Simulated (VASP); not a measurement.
Crystal: MgPt.

```
CELL_PARAMETERS angstrom
5.04225 0.00000 0.00000
0.00000 5.04225 0.00000
0.00000 0.00000 5.04225
ATOMIC_POSITIONS crystal
Mg 0.15571 0.34429 0.65571
Mg 0.34429 0.65571 0.15571
Mg 0.65571 0.15571 0.34429
Mg 0.84429 0.84429 0.84429
Pt 0.85337 0.64663 0.35337
Pt 0.64663 0.35337 0.85337
Pt 0.35337 0.85337 0.64663
Pt 0.14663 0.14663 0.14663
```

The cell comes from a database or a generator and needn't be the stable form of this composition.

* Program: VASP 6.6.1
* Task: relaxation of cell and atoms
* Functional: PBE
* Potentials or basis: VASP PAW PBE potentials, release 64 (Mg, Pt)
* Cutoff: 600 eV
* k mesh: 4 × 4 × 4
* Occupations: gaussian, width 0.1 eV
* Spin: no spin polarisation

At the start: pressure 3.4 GPa; volume 16.02 Å³/atom.

Q: Where does the relaxation end?

A: Over 3 steps the energy falls by 4.7 meV/atom and the volume is 16.47 Å³/atom (+2.8 %); space group P2_13 (No. 198, to 0.05 Å).

The path:
| step | energy change (eV) | largest force (eV/Å) | pressure (GPa) | volume (Å³) |
| --- | --- | --- | --- | --- |
| 1 | 0.0000 | 0.0702 | 3.40 | 128.20 |
| 2 | -0.0164 | 0.0208 | -2.32 | 134.60 |
| 3 | -0.0373 | 0.0288 | -0.01 | 131.79 |

Final structure:
```yaml
crystal:
  lattice:
    - [5.08895, 0.00000, 0.00000]
    - [0.00000, 5.08895, 0.00000]
    - [0.00000, 0.00000, 5.08895]
  atoms:
    - { symbol: Mg, position: [0.15562, 0.34438, 0.65562] }
    - { symbol: Mg, position: [0.34438, 0.65562, 0.15562] }
    - { symbol: Mg, position: [0.65562, 0.15562, 0.34438] }
    - { symbol: Mg, position: [0.84438, 0.84438, 0.84438] }
    - { symbol: Pt, position: [0.85315, 0.64685, 0.35315] }
    - { symbol: Pt, position: [0.64685, 0.35315, 0.85315] }
    - { symbol: Pt, position: [0.35315, 0.85315, 0.64685] }
    - { symbol: Pt, position: [0.14685, 0.14685, 0.14685] }
```

The PBE cell relaxation behind this (8 atoms in its input) took 91 s of wall time on one MPI rank of Intel Xeon Platinum 8375C (Ice Lake). Command: `mpirun -np 1 vasp_std > vasp.out`. The host was shared, so the time is rough.
